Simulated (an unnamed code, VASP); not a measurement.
# Two plane-wave programs on ZrS

Contents of INCAR:

```
ALGO = Normal
EDIFF = 1E-6
ENCUT = 520
GGA = PE
ISIF = 2
ISMEAR = 0
LASPH = T
LCHARG = T
LELF = T
LREAL = F
LVHAR = T
LWAVE = F
NBANDS = 16
NELM = 80
PREC = Accurate
SIGMA = 0.1
```

Contents of KPOINTS:

```
k-points
0
Gamma
  6 6 6
```

File POSCAR:

```
ZrS
1.0
    0.0000000000      2.6250000000      2.6250000000
    2.6250000000      0.0000000000      2.6250000000
    2.6250000000      2.6250000000      0.0000000000
Zr S
1 1
Direct
    0.0000000000      0.0000000000      0.0000000000
    0.5000000000      0.5000000000      0.5000000000
```

Input for the unnamed code:

```yaml
crystal:
  lattice:
    - [0.0, 2.625, 2.625]
    - [2.625, 0.0, 2.625]
    - [2.625, 2.625, 0.0]
  atoms:
    - { symbol: Zr, position: [0.0, 0.0, 0.0] }
    - { symbol: S, position: [0.5, 0.5, 0.5] }
basis:
  ecutwfc: 420
kpoints:
  mp_grid: { grid: [6, 6, 6] }
hamiltonian:
  xc: pbe
scf:
  occupations: { method: gaussian, width: 0.1 }
output:
  forces: true
  stress: true
  eigenvalues: true
```

Alike in both runs: task single point; functional PBE; k mesh 6 × 6 × 6; occupations gaussian, width 0.1 eV; no spin polarisation.

|  | VASP | unnamed code |
| --- | --- | --- |
| version | VASP 6.6.1 | unnamed code |
| potentials or method | VASP PAW PBE potentials, release 64 (Zr_sv, S) | scalar-relativistic, plane waves, PAW |
| plane-wave cutoff (eV) | 520 | 420 |
| valence electrons in the cell | 18 | 18 |

```tsv
	VASP	unnamed code	unnamed code less VASP
gap on the k mesh at the Fermi level (eV)	none	none	-
pressure (GPa)	-1.3	-1.3	-0.03
```

A gap of «none» marks a metal or a gap that the smearing closes.
